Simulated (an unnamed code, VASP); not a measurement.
This is a calculation of MgZnO2 for VASP 6.6.1.

The input INCAR:

```
  ALGO = Normal
  EDIFF = 1E-7
  ENCUT = 520
  GGA = PE
  ISIF = 2
  ISMEAR = -1
  LASPH = True
  LCHARG = False
  LREAL = False
  LWAVE = False
  NBANDS = 21
  NELM = 60
  PREC = Accurate
  SIGMA = 0.05
```

File KPOINTS:

```
k-points
0
Gamma
  10 10 10
```

File POSCAR:

```
MgZnO2
1.0
    1.5516610605      0.8958519309      5.0434843231
   -1.5516610605      0.8958519309      5.0434843231
    0.0000000000     -1.7917038619      5.0434843231
Zn Mg O
1 1 2
Direct
    0.5000000000      0.5000000000      0.5000000000
    0.0000000000      0.0000000000      0.0000000000
    0.7470870000      0.7470870000      0.7470870000
    0.2529130000      0.2529130000      0.2529130000
```

Potentials or basis: VASP PAW PBE potentials, release 64 (Zn, Mg, O).

The run is started by

```sh
$ cat potpaw_PBE.64/Zn/POTCAR potpaw_PBE.64/Mg/POTCAR potpaw_PBE.64/O/POTCAR > POTCAR
$ mpirun -np 1 vasp_std > vasp.out
```

Problem. Translate it to the unnamed code. Potentials there: unnamed-code PAW.

Solution. As run (the cutoff follows the program's own potentials):

Contents of input.yaml:

```yaml
crystal:
  lattice:
    - [1.5516610605, 0.8958519309, 5.0434843231]
    - [-1.5516610605, 0.8958519309, 5.0434843231]
    - [0.0, -1.7917038619, 5.0434843231]
  atoms:
    - { symbol: Zn, position: [0.5, 0.5, 0.5] }
    - { symbol: Mg, position: [0.0, 0.0, 0.0] }
    - { symbol: O, position: [0.747087, 0.747087, 0.747087] }
    - { symbol: O, position: [0.252913, 0.252913, 0.252913] }
hamiltonian:
  xc: pbe
  pseudopotentials: { kind: paw }
kpoints:
  mp_grid: { grid: [10, 10, 10] }
scf:
  occupations: { method: fermi_dirac, width: 0.05 }
output:
  forces: true
  stress: true
  eigenvalues: true
```

Potentials or basis: unnamed-code PAW.

Run with:

```bash
$ dft run input.yaml --threads 2 --pin off --max-ram 5120MiB --backend cpu --events-out ev --progress --plain --runs-dir out
```

Both were run:

|  | VASP | unnamed code | unnamed code less VASP |
| --- | --- | --- | --- |
| gap on the k mesh at the Fermi level (eV) | 2.02 | 2.04 | +0.022 |
| least direct gap on the mesh (eV) | 2.31 | 2.33 | +0.022 |
| pressure (GPa) | -8.6 | -8.5 | +0.03 |
| largest component of the traceless stress (GPa) | 0.12 | 0.13 | +0.018 |
| rms of the force components (eV/Å) | 0.021 | 0.046 | +0.0243 |

Atom by atom the forces differ by 0.024 eV/Å (rms over components). The two sets of potentials don't hold the same shells in valence.

Caveats: the pressure holds a Pulay correction of +0.7 GPa for the finite cutoff (unnamed code). A k mesh can miss the band edges.

Cost of the runs:

|  | VASP | unnamed code |
| --- | --- | --- |
| wall time | not given | 2.2 s |
| run on | 1 core | 2 threads |
| processor | AMD EPYC 7R43 (Zen 3) | Arm Neoverse V2 |
| launch command | `mpirun -np 1 vasp_std > vasp.out` | `dft run input.yaml --threads 2 --pin off --max-ram 5120MiB --backend cpu --events-out ev --progress --plain --runs-dir out` |

Each time is that of a single run on a shared host, so it is rough. A run may also have computed things that aren't shown. The unnamed code was a development build.
